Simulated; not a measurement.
The system is NbC (Niobocarbide).

```xyz
2
Lattice="0.0000 2.2346 2.2346 2.2346 0.0000 2.2346 2.2346 2.2346 0.0000" Properties=species:S:1:pos:R:3 pbc="T T T"
Nb    0.0000    0.0000    0.0000
C     2.2346    2.2346    2.2346
```

| Quantity | Value |
| --- | --- |
| Program | unnamed code |
| Task | relaxation of cell and atoms |
| Functional | revPBE |
| Potentials or basis | all-electron LAPW, scalar-relativistic |
| Basis error allowed | 0.001 eV/atom |
| k mesh | 10 × 10 × 10 |
| Occupations | fermi-dirac, width 0.05 eV |
| Spin | no spin polarisation |

At the start: volume 11.16 Å³/atom.

**Question.** How do energy, volume and symmetry change on relaxing?

**Answer.** Over 5 steps the energy falls by 4.0 meV/atom and the volume is 11.38 Å³/atom (+2.0 %); space group Fm-3m (No. 225, to 0.05 Å).

The path:
```
step  energy change (eV)  largest force (eV/Å)  volume (Å³)
   1              0.0000                0.0000        22.32
   2             -0.0062                0.0000        22.96
   3             -0.0079                0.0000        22.76
   4             -0.0079                0.0000        22.75
   5             -0.0079                0.0000        22.75
```

Final structure:
```cif
data_structure
_symmetry_space_group_name_H-M 'P 1'
_symmetry_Int_Tables_number 1
_cell_length_a 3.1806
_cell_length_b 3.1806
_cell_length_c 3.1806
_cell_angle_alpha 60.000
_cell_angle_beta 60.000
_cell_angle_gamma 60.000
_cell_volume 22.75
loop_
_atom_site_label
_atom_site_type_symbol
_atom_site_fract_x
_atom_site_fract_y
_atom_site_fract_z
_atom_site_occupancy
Nb1 Nb 0.00000 0.00000 0.00000 1
C1 C 0.50000 0.50000 0.50000 1
```

The revPBE cell relaxation behind this (2 atoms in its input) took 22 s of wall time on one thread of Arm Neoverse V2, with a peak memory of 0.3 GiB. Launch command: `dft run input.yaml --threads 1 --pin off --max-ram 3072MiB --backend cpu --events-out ev --progress --plain --runs-dir out`. The host was shared with other jobs. The program was a development build.
